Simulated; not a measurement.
Runs of the program on SrMn2P2. Symmetry: P-3m1, No. 164, trigonal system. Conventional cell: a = 3.852 Å, b = 3.852 Å, c = 7.126 Å, α = 90.00°, β = 90.00°, γ = 120.00°. Sr (site symmetry -3m) has 6 P at 3.06 Å as nearest neighbours. Mn (site symmetry 3m) has 4 P at 2.27 to 2.32 Å as nearest neighbours. P (site symmetry 3m) is surrounded by 4 Mn at 2.27 to 2.32 Å. The cell is a database's computed one.

```tsv
level	gap on the mesh (eV)	pressure (GPa)	moment (μB)	relaxed volume (Å³/atom)
RPBE+D4	none	0.0	(b)	17.69
PBEsol+D3(BJ)	-	0.0	3.39	16.76
RPBE+D3(BJ)	none	0.0	3.35	(a)
revPBE+D3(BJ)	none	0.0	3.86	17.30
PBEsol+D4	-	0.0	3.46	17.05
```

Alike in all rows: task relaxation of cell and atoms; potentials or basis built-in PAW; spin collinear, ferromagnetic start; cell relaxed; k mesh 8 × 8 × 4; cutoff (eV) 420; smearing fermi-dirac 0.05 eV.

Estimate the missing entries.

(a) 15.16; (b) 4.06.

Caveats: the plane-wave basis is chosen anew once the cell has moved, so the energies of steps on either side of that aren't comparable; only a ferromagnetic start was run, and an antiferromagnetic order may lie lower in energy; the PAW data sets come from PBE, with cores solved anew for the run's functional, which leaves a small shift of forces and pressure; pairwise dispersion overbinds metals, which lowers pressure and volume (some runs); the volume moved by over 15 % (some runs).

A k mesh can miss the band edges, and the runs leave out spin-orbit coupling on Sr.

A gap of «none» marks a metal or a gap under the smearing width.

Runs at the PBE level aren't shown here.

Wall time of the runs with 5 atoms in the input: RPBE+D4 cell relaxation, 32 s; revPBE+D3(BJ) cell relaxation, 38 s; RPBE+D3(BJ) cell relaxation, 45 s; PBEsol+D4 cell relaxation, 83 s; PBEsol+D3(BJ) cell relaxation, 2.3 min. They ran on 2 threads of AMD EPYC 7571 or Intel Xeon Platinum 8375C (Ice Lake). This isn't a like-for-like benchmark. The hosts were shared, so the times are rough. The program was a development build.
